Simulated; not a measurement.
**SbAs: frozen-core PAW against all-electron methods**

```
Sb As
1.0
     2.01275    1.16206    3.61233
    -2.01275    1.16206    3.61233
     0.00000   -2.32412    3.61233
Sb As
1 1
Direct
  0.50000 0.50000 0.50000
  0.00000 0.00000 0.00000
```

Atom numbers follow the list: Sb1, As2.

The geometry is COD entry 9001315, unchecked; take it as a test cell.

No spin–orbit coupling, which matters for the heavy atoms here.

Levels of theory: DFT, LDA, PAW with the program's default frozen-core files, scalar-relativistic; DFT, LDA, all-electron LAPW, scalar-relativistic.

For PAW: a Γ-centred 10×10×10 k mesh, Fermi–Dirac smearing of 0.05 eV, cutoff 420 eV, no spin polarisation; the PAW files were made with PBE, and the program remakes their frozen cores for this functional. LAPW targets a basis error of 0.5 meV/atom. The runs share mesh, smearing and spin set-up. Plane-wave (PAW) pressures include the program's estimate of the Pulay term.

Stress and pressure are positive in compression.

Levels count from the Fermi level.

| quantity | PAW | LAPW |
| --- | --- | --- |
| pressure (GPa) | -5.35 | -5.33 |
| stress xx (GPa) | -3.84 | -3.82 |
| stress zz (GPa) | -8.38 | -8.35 |
| highest filled level at S0 (eV) | -2.770 | -2.770 |
| lowest empty level at S0 (eV) | 3.051 | 3.051 |
| highest filled level at L (eV) | -0.062 | -0.063 |
| highest filled level at Γ (eV) | -1.243 | -1.244 |
| lowest empty level at Γ (eV) | 3.519 | 3.518 |

PAW's pressure differs from the LAPW value by -0.02 GPa.

Timing: of two timed runs behind this (inputs of 2 atoms), the shorter needed 5.5 s of wall time and the longer 18 s, on one thread (processor not recorded). The program was a development build.
